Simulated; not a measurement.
CaBi3: what symmetry allows forces and stress to be

```xyz
4
Lattice="5.1690 0.0497 0.0497 0.0497 5.1690 0.0497 0.0497 0.0497 5.1690" Properties=species:S:1:pos:R:3 pbc="T T T"
Ca    2.8438    2.8438    2.8438
Bi    2.6079    0.0082   -0.1916
Bi   -0.1916    2.6079    0.0082
Bi    0.0082   -0.1916    2.6079
```

Theory: DFT PBE, scalar-relativistic, plane waves, PAW.

Cutoff 420 eV; k points 9×9×9 on the computed 4-atom cell (Γ-centred); Gaussian smearing, width 0.10 eV; no spin polarisation.

This distorted cell has space group R3, with 3 operations.

Question: Without a calculation: in which directions can each atom feel a force?

Answer: A force must be left unchanged by every operation that keeps its atom in place, so it lies in the space that those operations leave fixed. Atoms that the group maps onto each other feel forces of one size.
```tsv
atom	site symmetry	operations at the site	equivalent to atom	allowed force (Cartesian)
Ca1	3.	3	1	along (0.58, 0.58, 0.58)
Bi2	1	1	2	any direction
Bi3	1	1	2	any direction
Bi4	1	1	2	any direction
```

That leaves 4 independent force components of 12, tied by 1 condition that the forces sum to zero, so 3 remain. A relaxation in this cell that keeps the symmetry moves the atoms in these directions alone.

Question: And the stress tensor?

Answer: It must be invariant under the point group, which leaves 2 independent components: xx = yy, xx = zz, yy = zz, yz = xz, yz = xy, xz = xy.

Question: Do the computed values obey this?

Answer: Yes. Forces (eV/Å):
```
Ca1 -0.559 -0.559 -0.559
Bi2 -0.196  0.252  0.502
Bi3  0.502 -0.196  0.252
Bi4  0.252  0.502 -0.196
```

Stress (GPa, compression positive, xx yy zz yz xz xy): -1.74 -1.74 -1.74 0.33 0.33 0.33. The program imposes the same operations on density, forces and stress, so this confirms the analysis and is no independent test of the calculation.

Spin–orbit coupling is left out, which can shift energies with elements as heavy as these.

The PBE single point behind this (4 atoms in its input) took 61 s on one thread (processor not recorded). Launch command: `dft run input.yaml --threads 1 --pin off --max-ram 1331MiB --backend cpu --events-out ev --progress --plain --runs-dir out`. The program was a development build.
